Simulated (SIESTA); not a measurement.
# MnRh under changes of volume

One of the cells (14.103 Å³/atom); the others are scaled copies at fixed shape and fractional positions:

```xyz
2
Lattice="3.0440 0.0000 0.0000 0.0000 3.0440 0.0000 0.0000 0.0000 3.0440" Properties=species:S:1:pos:R:3 pbc="T T T"
Rh    1.5220    1.5220    1.5220
Mn    0.0000    0.0000    0.0000
```

- Program: SIESTA 5.4.2
- Functional: LDA
- Potentials or basis: PseudoDojo 0.4 standard (LDA files)
- Basis: DZP (energy shift 0.003 Ry; two zetas on semicore shells)
- Grid cutoff: 800 Ry
- Energy shift: 0.003 Ry
- k mesh: 7 × 7 × 7
- Occupations: fermi-dirac, width 0.05 eV
- Spin: collinear spin, ferromagnetic start
- Starting moments: [0.6, 4.0] μB

| volume (Å³/atom) | energy over the lowest point (meV/atom) | pressure (GPa) | moment (μB per cell) |
| --- | --- | --- | --- |
| 13.257 | 0.00 | -4.3 | 4.03 |
| 13.539 | 11.60 | -8.7 | 4.04 |
| 13.821 | 30.45 | -12.4 | 4.05 |
| 14.103 | 55.34 | -15.6 | 4.06 |
| 14.385 | 85.52 | -18.5 | 4.07 |
| 14.667 | ? | ? | ? |
| 14.949 | 159.94 | -23.2 | 4.09 |

Task: What does the run at 14.667 Å³/atom give?

Result: Energy over the lowest point 120.65 meV/atom; pressure -21.1 GPa; moment 4.08 μB per cell.

Worked out: A Birch-Murnaghan fit of order 3 (a polynomial in V^(-2/3)) to the other rows has its minimum at 12.99 Å³/atom, just outside them, with B0 = V·E''(V) = 234 GPa and B' = 4.9. It gives 120.66 meV/atom at 14.667 Å³/atom, against the run's 120.65, and -dE/dV = -21.2 GPa, against -21.1. A straight line through the other rows of the moment, of slope 0.0355 μB per Å³/atom, gives 4.08 μB, against the run's 4.08.

Energies are extrapolated to zero smearing.

Caveats: short orbitals over semicore shells can move pressures by several GPa; the basis of atomic orbitals isn't converged, which shifts pressures, moduli and gaps.

Run times: 7 timed runs behind this (LDA single point; inputs of 2 atoms) needed 85 s to 1.7 min of wall time each (median 95 s), on one thread of Arm Neoverse V2. Launch command of the longest: `siesta < MnRh.fdf > MnRh.out 2>&1`. The hosts were shared with other jobs.
